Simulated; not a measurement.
# Contact hyperfine fields in K₂BaCuN₆O₁₂

Cell: a COD entry, its atoms then relaxed with PBE in this cell.

Space group Fmmm (No. 69); a = 10.6850, b = 10.7280, c = 11.2190 Å.

| site | Wyckoff | site symmetry | x | y | z |
| --- | --- | --- | --- | --- | --- |
| K | 8f | 222 | 0.7500 | 0.7500 | 0.7500 |
| Ba | 4b | mmm | 0.5000 | 0.5000 | 0.5000 |
| Cu | 4a | mmm | 0.0000 | 0.0000 | 0.0000 |
| N5 | 8g | 2mm | 0.8085 | 0.5000 | 0.5000 |
| N7 | 8i | mm2 | 0.5000 | 0.5000 | 0.2071 |
| N9 | 8h | m2m | 0.5000 | 0.1912 | 0.5000 |
| O11 | 16n | .m. | 0.7486 | 0.5000 | 0.5959 |
| O15 | 16m | m.. | 0.5000 | 0.6002 | 0.2663 |
| O19 | 16o | ..m | 0.3993 | 0.2510 | 0.5000 |

One atom of each set is listed; the run and its k-mesh use a cell of 22 atoms with edges of 7.76, 7.75, 7.57 Å.

Level of theory: DFT, PBE, plane waves and PAW, scalar-relativistic, collinear spin, 420 eV cutoff, Γ-centred 4×4×4 k-points, Fermi–Dirac smearing 0.02 eV. Start moments as typed (μB): 1 on each Cu, none on the rest.

B_c = (2μ₀/3)μB(ρ↑ − ρ↓), with the spin density averaged over the Thomson radius around the nucleus, 7.77 T per e/Å³, positive along the up direction of the run. The valence column is what the valence and semicore waves of the PAW files give as listed; the rest comes from solving these waves and the inner shells again in each spin's potential.

Task: What moments and contact fields does each site carry?

Result: The cell's net moment is 1.00 μB; the site moments, counted in spheres around the atoms, add up to 0.80 μB, and the difference lies between the spheres. One atom of each set is listed.

```tsv
site	m (μB)	B_c (T)	valence column (T)	rest (T)
K	0.00	0.0	0.0	0.0
Ba	0.01	2.4	2.2	0.1
Cu	0.49	-9.2	3.3	-12.5
N5	0.04	8.9	9.3	-0.4
N7	0.00	-0.1	-0.1	0.0
N9	0.04	9.5	10.0	-0.4
O11	0.02	0.8	1.1	-0.3
O15	0.00	0.0	0.0	0.0
O19	0.01	0.4	0.7	-0.3
```

All moments on Cu are parallel here (one such atom a cell), as the cell imposes; many such compounds order antiparallel, where fields on atoms that lie between magnetic neighbours largely cancel. The magnetic order is the one that the run reached from its start moments, not necessarily the measured one. Semilocal functionals underestimate core polarisation, so for a given moment the contact field on a magnetic ion comes out too small, by up to a factor of two. Orbital and dipolar fields are left out; they are small for half-filled shells and for d³ or d⁸ ions in regular octahedra, but can rival the contact field on other open-shell ions. Fields under about 2 T can be off by more than a tenth.

Run time: the run behind this (22 atoms in its input) took 90 s of wall time on 4 threads of Arm Neoverse V1. Launch command: `dft run input.yaml --threads 4 --pin off --max-ram 8192MiB --backend cpu --events-out ev --progress --plain --runs-dir out`. The host was shared with other jobs. The program was a development build.
